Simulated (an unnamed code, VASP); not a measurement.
One calculation of Cu3SbS4, two programs

INCAR

```
PREC = Accurate
ENCUT = 520
EDIFF = 1E-6
ISMEAR = 0
SIGMA = 0.1
LREAL = F
LASPH = T
NELM = 100
ALGO = Fast
ISIF = 2
LWAVE = F
LCHARG = F
GGA = PE
NBANDS = 41
```

The input KPOINTS:

```
Automatic mesh
0
Gamma
  4 4 4
```

File POSCAR:

```
Cu3SbS4
1.0
   -2.6827170000      2.6827170000      5.3690230000
    2.6827170000     -2.6827170000      5.3690230000
    2.6827170000      2.6827170000     -5.3690230000
Cu Sb S
3 1 4
Direct
    0.2500000000      0.7500000000      0.5000000000
    0.7500000000      0.2500000000      0.5000000000
    0.5000000000      0.5000000000      0.0000000000
    0.0000000000      0.0000000000      0.0000000000
    0.1302100000      0.1302100000      0.5235250000
    0.8697900000      0.3933150000      0.0000000000
    0.3933150000      0.8697900000      0.0000000000
    0.6066850000      0.6066850000      0.4764750000
```

Input for the unnamed code:

```yaml
crystal:
  lattice:
    - [-2.682717, 2.682717, 5.369023]
    - [2.682717, -2.682717, 5.369023]
    - [2.682717, 2.682717, -5.369023]
  atoms:
    - { symbol: Cu, position: [0.25, 0.75, 0.5] }
    - { symbol: Cu, position: [0.75, 0.25, 0.5] }
    - { symbol: Cu, position: [0.5, 0.5, 0.0] }
    - { symbol: Sb, position: [0.0, 0.0, 0.0] }
    - { symbol: S, position: [0.13021, 0.13021, 0.523525] }
    - { symbol: S, position: [0.86979, 0.393315, 0.0] }
    - { symbol: S, position: [0.393315, 0.86979, 0.0] }
    - { symbol: S, position: [0.606685, 0.606685, 0.476475] }
basis:
  ecutwfc: 420
kpoints:
  mp_grid: { grid: [4, 4, 4] }
hamiltonian:
  xc: pbe
scf:
  occupations: { method: gaussian, width: 0.1 }
output:
  forces: true
  stress: true
  eigenvalues: true
```

The cell is a database's computed one.

Alike in both runs: task single point; functional PBE; k mesh 4 × 4 × 4; occupations gaussian, width 0.1 eV; no spin polarisation.

```csv
,VASP,unnamed code
version,VASP 6.6.1,unnamed code
potentials or method,"VASP PAW PBE potentials, release 64 (Cu, Sb, S)","scalar-relativistic, plane waves, PAW"
plane-wave cutoff (eV),520,420
valence electrons in the cell,62,96
```

The unnamed code gave:

```
gap on the k mesh at the Fermi level (eV) : none
pressure (GPa)                            : 2.7
rms of the force components (eV/Å)        : 0.106
```

Problem. Which values does VASP return?

Solution. gap on the k mesh at the Fermi level (eV): none; pressure (GPa): 2.8; rms of the force components (eV/Å): 0.089.

Atom by atom the forces differ by 0.017 eV/Å (rms over components). A gap of «none» marks a metal or a gap that the smearing closes. The functional is the same, so the differences come from potentials, cutoffs and numerics. The two sets of potentials don't hold the same shells in valence.

Caveats: the k mesh is coarse (spacing up to 0.41 Å⁻¹), so the values aren't converged; the run has no spin polarisation. Spin-orbit coupling is left out, which matters for the levels of Sb. With open d or f shells a metallic result of PBE can be an artefact of self-interaction; +U or a hybrid may open a gap.
